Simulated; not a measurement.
Input and command of a calculation (plane waves; scalar-relativistic PAW potentials unless the input names others):

```yaml
crystal:
  lattice:
    - [0.0, -3.00437503, -3.00618079]
    - [0.0, 3.00437503, -3.00618079]
    - [11.54827708, 0.0, 0.0]
  atoms:
    - { symbol: Pb, position: [0.74336197, 0.24336197, 0.6110603051] }
    - { symbol: Pb, position: [0.24336197, 0.74336197, 0.3672914439] }
    - { symbol: S, position: [0.23563803, 0.73563803, 0.6003902542] }
    - { symbol: S, position: [0.73563803, 0.23563803, 0.3779614949] }
basis:
  ecutwfc: 420
kpoints:
  mp_grid: { grid: [6, 6, 3] }
hamiltonian:
  xc: pbe
  dispersion: d3bj
scf:
  occupations: { method: fermi_dirac, width: 0.3 }
  n_extra_bands: 0
  max_iter: 50
output:
  forces: true
  eigenvalues: true
  stress: true
```

```bash
dft run input.yaml --threads 2 --pin off --max-ram 2560MiB --backend cpu --events-out ev --progress --plain --runs-dir out
```

Task: Will this input run?

Result: The program refuses it, because of too few bands (scf.n_extra_bands: not typed → 0). Also changed, but not at fault: scf.occupations: {"method": "gaussian", "width": 0.05} → {"method": "fermi_dirac", "width": 0.3}. With the sound run's settings it is accepted.

Abridged log:
```
Error: inconsistent input (scf.n_extra_bands, scf.occupations.method): n_bands = 20 leaves no empty band above the 20 bands per channel that the deck's 40 electrons occupy, and the occupations search for the Fermi level (a smearing at a finite width, or tetrahedra): a level found among occupied bands alone can fill a metal as an insulator; raise scf.n_extra_bands until at least 21 bands are solved (omitted, it auto-derives to 28) (see scf.n_extra_bands in the input reference)
```